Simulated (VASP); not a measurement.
Write the native input for VASP 6.6.1 that does the following.

```
Task                   : relaxation of cell and atoms
Functional             : PBE
Potentials or basis    : VASP PAW PBE potentials, release 64 (Sc_sv, F)
Cutoff                 : 600 eV
k mesh                 : 8 × 8 × 8
Occupations            : gaussian, width 0.03 eV
Spin                   : no spin polarisation
Further INCAR settings : ALGO = Normal; EDIFF = 1e-06; IBRION = 2; EDIFFG = -0.01; NSW = 90; ISIF = 3
```

The structure of ScF3 lies in POSCAR:

```
ScF3
1.0
    4.0124500000      0.0000000000      0.0000000000
    0.0000000000      4.0124500000      0.0000000000
    0.0000000000      0.0000000000      4.0124500000
Sc F
1 3
Direct
    0.0000000000      0.0000000000      0.0000000000
    0.5000000000      0.0000000000      0.0000000000
    0.0000000000      0.5000000000      0.0000000000
    0.0000000000      0.0000000000      0.5000000000
```

These files were run (other wordings do the same):

INCAR

```
PREC = Accurate ; ENCUT = 600
EDIFF = 1E-6 ; ISMEAR = 0
SIGMA = 0.03 ; LREAL = False
LASPH = True ; NELM = 80
ALGO = Normal ; ISIF = 3
LWAVE = False ; LCHARG = False
GGA = PE ; IBRION = 2
NSW = 90 ; EDIFFG = -0.01
```

KPOINTS

```
Automatic mesh
0
Gamma
  8 8 8
```

Potentials or basis: VASP PAW PBE potentials, release 64 (Sc_sv, F).

Launch:

```bash
$ cat potpaw_PBE.64/Sc_sv/POTCAR potpaw_PBE.64/F/POTCAR > POTCAR
$ mpirun -np 1 vasp_std > vasp.out
```

It gave:

```yaml
Relaxed_volume: 16.84 Å³/atom
Relaxed_cell: a = 4.069 Å, b = 4.069 Å, c = 4.069 Å, α = 90.00°, β = 90.00°, γ = 90.00°
Space_group_after_relaxing_to_0.05_Å: Pm-3m (No. 221)
Energy_gained_by_relaxing: 8.6 meV/atom
Ionic_steps: 3
Pressure_after_relaxing: 0.0 GPa
Band_gap_on_the_k_mesh: 6.10 eV, indirect (least direct gap 6.61 eV)
```

It took 60 s on 1 thread of Intel(R) Xeon(R) Platinum 8259CL CPU @ 2.50GHz (Skylake/Cascade Lake) (shared host), peak memory 0.21 GiB.
